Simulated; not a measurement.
Computed with DFT PBE, scalar-relativistic, plane waves, PAW. Settings: cutoff 420 eV, Γ-centred meshes spaced at most about 0.3 Å⁻¹, and about 0.25 Å⁻¹ or finer for metals (2π included), Gaussian smearing. No spin polarisation.

All energies are static (0 K, no zero-point motion).

Problem. Order these relaxed structures of BiTe by energy, lowest first, with the energy over the lowest of them.
A. Space group F-43m (No. 216), cubic, a = 7.229 Å. Bi is surrounded by 4 Te at 3.13 Å; around Te lie 4 Bi at 3.13 Å.
B. Space group P6_3/mmc (No. 194), hexagonal, a = 5.471 Å, c = 6.524 Å. Bi has 5 Te at 3.16–3.26 Å; Te has 5 Bi at 3.16–3.26 Å.

Solution. B (0 meV/atom), A (81 meV/atom). Forms: B P6_3/mmc; A zinc blende type, F-43m. Counting Te atoms around Bi (those within 1.25 times the shortest such distance or 1.15 times the sum of covalent radii): B has Bi 5; A has Bi 4. Both come from invented guesses. The lowest form computed isn't among them: it has space group P-3m1 (No. 164), 36.3 Å³/atom, is reached from a cell as deposited in COD and lies 291 meV/atom below the best shown. Even the lowest of the cells shown lies +0.09 eV/atom against the elements.

These runs have no spin–orbit coupling, which can matter for Bi and Te. In F-43m an odd number of electrons in the primitive cell allows no gap without spin; a larger cell or a magnetic state could open one. Cells relaxed within their symmetry can be saddle points. Some structure types and database cells were kept out of the candidates from the start, so a known form may be missing.
